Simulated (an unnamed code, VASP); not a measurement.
# Mg3Sb2 in VASP and in the unnamed code

Contents of INCAR:

```
PREC     = Accurate       # precision mode
ENCUT    = 600            # plane-wave cutoff, eV
EDIFF    = 1E-6           # SCF threshold, eV
ISMEAR   = -1             # smearing method
SIGMA    = 0.05           # smearing width, eV
LREAL    = False          # projectors in reciprocal space
LASPH    = True           # aspherical terms in the spheres
NELM     = 100            # most SCF steps
ALGO     = Normal         # electronic algorithm
ISIF     = 3              # what is computed and relaxed
LWAVE    = False          # write WAVECAR
LCHARG   = False          # write CHGCAR
GGA      = PE             # functional
IBRION   = 2              # ionic algorithm
NSW      = 40             # ionic steps
EDIFFG   = -0.02          # ionic threshold
```

Contents of KPOINTS:

```
Automatic mesh
0
Gamma
  7 7 4
```

POSCAR

```
Mg3Sb2
1.0
    4.5820000000      0.0000000000      0.0000000000
   -2.2910000000      3.9681284001      0.0000000000
    0.0000000000      0.0000000000      7.2440000000
Sb Mg
2 3
Direct
    0.6666666667      0.3333333333      0.7650000000
    0.3333333333      0.6666666667      0.2350000000
    0.0000000000      0.0000000000      0.0000000000
    0.6666666667      0.3333333333      0.3700000000
    0.3333333333      0.6666666667      0.6300000000
```

Contents of input.yaml:

```yaml
crystal:
  lattice:
    - [4.582, 0.0, 0.0]
    - [-2.291, 3.9681284001, 0.0]
    - [0.0, 0.0, 7.244]
  atoms:
    - { symbol: Sb, position: [0.6666666667, 0.3333333333, 0.765] }
    - { symbol: Sb, position: [0.3333333333, 0.6666666667, 0.235] }
    - { symbol: Mg, position: [0.0, 0.0, 0.0] }
    - { symbol: Mg, position: [0.6666666667, 0.3333333333, 0.37] }
    - { symbol: Mg, position: [0.3333333333, 0.6666666667, 0.63] }
hamiltonian:
  xc: pbe
  pseudopotentials: { kind: paw }
kpoints:
  mp_grid: { grid: [7, 7, 4] }
scf:
  occupations: { method: fermi_dirac, width: 0.05 }
output:
  forces: true
  stress: true
  eigenvalues: true
relax:
  f_tol: 0.01
  max_steps: 40
  cell: { stress_tol: 0.05 }
```

Alike in both runs: task relaxation of cell and atoms; functional PBE; k mesh 7 × 7 × 4; occupations fermi-dirac, width 0.05 eV; no spin polarisation.

|  | VASP | unnamed code |
| --- | --- | --- |
| version | VASP 6.6.1 | unnamed code |
| potentials or method | VASP PAW PBE potentials, release 54 (Sb, Mg) | unnamed-code PAW |
| plane-wave cutoff (eV) | 600 | 420 |
| valence electrons in the cell | 16 | 60 |

The unnamed code gave:

```
gap on the k mesh at the Fermi level, each at its own relaxed structure (eV) : 0.21
relaxed volume (Å³/atom)                                                     : 26.60
relaxed cell length with the largest relative difference (Å)                 : 7.266
energy change over the relaxation (meV/atom)                                 : -7
```

Question: What did VASP give for the same quantities?

Answer: gap on the k mesh at the Fermi level, each at its own relaxed structure (eV): 0.20; relaxed volume (Å³/atom): 26.63; relaxed cell length with the largest relative difference (Å): 7.281; energy change over the relaxation (meV/atom): -8.

The two sets of potentials don't hold the same shells in valence.

Caveats: spin-orbit coupling is left out, which moves the levels of the heavy elements; an odd mesh through Γ misses points on the zone boundary, where band edges often lie (VASP); odd divisions of the mesh miss points on the zone boundary, where band edges often lie, so the gap on the mesh can be too wide (unnamed code); the plane-wave basis is chosen anew once the cell has moved, so the energies of steps on either side of that aren't comparable (unnamed code). PBE usually gives volumes a little too large and moduli too small. Zero-point motion and thermal expansion aren't in these numbers.

Cost of the runs:

- unnamed code: 23 s of wall time on 2 threads of an Arm Neoverse V1, started by `dft run input.yaml --threads 2 --pin off --max-ram 5632MiB --backend cpu --events-out ev --progress --plain --runs-dir out`.

Each run was timed once on a host shared with other jobs, which can slow it. The unnamed code's time covers its whole relaxation, of 5 steps. The unnamed code was a development build. These times show the scale of the cost.
